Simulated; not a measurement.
Crystal: MnIr.

```
CELL_PARAMETERS angstrom
2.72590 0.00000 0.00000
0.00000 2.72590 0.00000
0.00000 0.00000 3.64300
ATOMIC_POSITIONS crystal
Ir 0.00000 0.00000 0.00000
Mn 0.50000 0.50000 0.50000
```

Alike in all runs: program unnamed; functional PBE; potentials or basis built-in PAW; cutoff 420 eV (not typed: the program's choice for these potentials); k mesh 10 × 10 × 7; occupations fermi-dirac, width 0.05 eV.

The same cell was started in several ways:

| start | free energy over the lowest (meV/atom) | net moment (μB) | site or absolute moments (μB) | gap |
| --- | --- | --- | --- | --- |
| no spin polarisation | 76.9 | - | - | none (metal or under the smearing width) |
| collinear spin, random start of up to 1.9 μB | 0.0 | 1.59 | Ir -0.13; Mn +1.73 | none (metal or under the smearing width) |
| collinear spin, antiferromagnetic start of up to 4 μB | 0.0 | -1.59 | Ir +0.13; Mn -1.73 | none (metal or under the smearing width) |
| collinear spin, ferromagnetic start of up to 4 μB | 0.0 | 1.59 | Ir -0.13; Mn +1.73 | none (metal or under the smearing width) |
| collinear spin, ferrimagnetic start of up to 2 μB | 0.0 | -1.59 | Ir +0.13; Mn -1.73 | none (metal or under the smearing width) |

Allowing spin polarisation gains 77 meV/atom. A still lower state may exist.

Caveats: the starting moments weren't kept (some runs).

Timing: 5 timed runs behind this (PBE single point; inputs of 2 atoms) took 1.1 to 5.6 s of wall time each (median 4.3 s), on 2 threads of Arm Neoverse V2. Launch command: `dft run input.yaml --threads 2 --pin off --max-ram 5632MiB --backend cpu --events-out ev --progress --plain --runs-dir out`. The hosts were shared, so the times are rough. The program was a development build.
